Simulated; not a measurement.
## How stiff is this cell of Si3Mo5?

Cell: a structure deposited in the COD, its atoms then relaxed with PBE in this cell.

```
Si Mo
1.0
    -4.81000    4.81000    2.45000
     4.81000   -4.81000    2.45000
     4.81000    4.81000   -2.45000
Si Mo
6 10
Direct
  0.75000 0.75000 0.00000
  0.25000 0.25000 0.00000
  0.16739 0.66739 0.83478
  0.66739 0.83261 0.50000
  0.83261 0.33261 0.16522
  0.33261 0.16739 0.50000
  0.25000 0.75000 0.50000
  0.75000 0.25000 0.50000
  0.72404 0.57665 0.30070
  0.57665 0.27596 0.85261
  0.27596 0.42335 0.69930
  0.42335 0.72404 0.14739
  0.77596 0.07665 0.85261
  0.92335 0.77596 0.69930
  0.22404 0.92335 0.14739
  0.07665 0.22404 0.30070
```

Atoms are numbered from 1 in the order listed; like atoms form one site, named after its first atom.

The numbers come from a DFT calculation (PBE, plane waves and PAW, scalar-relativistic, 420 eV cutoff, Γ-centred 8×8×8 k-points, Fermi–Dirac smearing 0.05 eV).

The cell is stretched along z (the third Cartesian axis of the run's cell), x and y held, and the ions relax again each time. Tension counts as positive.

| strain along z (%) | stress along z (GPa) | stress along x (GPa) |
| --- | --- | --- |
| -3 | -17.7 | -9.7 |
| -2 | ? | ? |
| -1 | -7.9 | -6.2 |
| 0 | -3.5 | -4.6 |
| +1 | 0.5 | -3.1 |
| +2 | 4.1 | -1.7 |
| +3 | 7.5 | -0.3 |

(1) Estimate the row at -2 % from the others.

## Answers

(1) stress along z (GPa): -12.6; stress along x (GPa): -7.9. Worked: parabolas through the other 6 rows give -12.6 and -7.9 GPa at -2 %. Their slopes at zero strain are 419 GPa (the stiffness along z) and 155 GPa (the coupling of z to x). They hold at this cell, where the calculated pressure is 4.2 GPa, and with no gap in the run.

All values belong to this cell and structure model.

Run times: 7 timed runs behind this (inputs of 16 atoms) took 33 to 54 s of wall time each (median 43 s), on 4 threads of Intel Xeon Platinum 8375C (Ice Lake). Launch command: `dft run input.yaml --threads 4 --pin off --max-ram 8192MiB --backend cpu --events-out ev --progress --plain --runs-dir out`. The hosts were shared with other jobs. The program was a development build.
